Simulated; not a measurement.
**InGaP₂ (R3m)**

Theory: DFT r2SCAN, scalar-relativistic, plane waves, PAW.

Plane waves to 500 eV, a k mesh through Γ of 12×12×12 on the computed 4-atom cell and Gaussian smearing (0.02 eV); no spin polarisation.

The structure is relaxed at this level of theory with its symmetry kept. Whether it is the stable form of this composition wasn't checked.

```
In Ga P
1.0
     2.00689    1.15868    6.58823
    -2.00689    1.15868    6.58823
     0.00000   -2.31736    6.58823
In Ga P
1 1 2
Direct
  0.50061 0.50061 0.50061
  0.00024 0.00024 0.00024
  0.11930 0.11930 0.11930
  0.62985 0.62985 0.62985
```

| Item | Value |
| --- | --- |
| Space group | R3m (No. 160) |
| Volume per atom | 22.98 Å³ |
| Formation energy from the elements' standard states (uncorrected) | -0.411 eV/atom |
| Generalised Kohn–Sham band gap | 1.08 eV, direct at Γ |
| Löwdin character of the top 1 eV of the valence band | P 3p 81 %, In 5p 12 % |
| Löwdin character of the lowest 1 eV of the conduction band | Ga 4s 22 %, Ga 4p 22 %, P 3s 20 %, P 3p 16 %, In 5p 8 %, unprojected 8 % |
| Electron masses at the edge by Cartesian direction of the computed cell, whose vectors are (2.007, 1.159, 6.588), (-2.007, 1.159, 6.588), (0.000, -2.317, 6.588) Å (m_e; degenerate bands sorted by energy; no spin-orbit coupling) | x: 0.095; y: 0.095; z: 0.15 |
| Hole masses at the edge by Cartesian direction of the computed cell, whose vectors are (2.007, 1.159, 6.588), (-2.007, 1.159, 6.588), (0.000, -2.317, 6.588) Å (m_e; degenerate bands sorted by energy; no spin-orbit coupling) | x: 0.59, 0.083; y: 0.59, 0.083; z: 1.0, 1.0 |
| Bader charges (e) | In (1 in the cell) 0.95, Ga (1 in the cell) 0.92, P (1 in the cell) -0.96, P (1 in the cell) -0.91 |

Time and hardware: 5 of the runs behind this took 19 s to 8.2 min of wall time each (median 68 s), on one thread of AMD EPYC 7R43 (Zen 3) or Intel Xeon Platinum 8259CL (Skylake/Cascade Lake), where recorded. For example: r2SCAN single point, 8.2 min. Launch command of the longest: `dft run input.yaml --threads 1 --pin off --max-ram 2560MiB --backend cpu --events-out ev --progress --plain --runs-dir out`. Some hosts were shared, so the times are rough. The program was a development build.
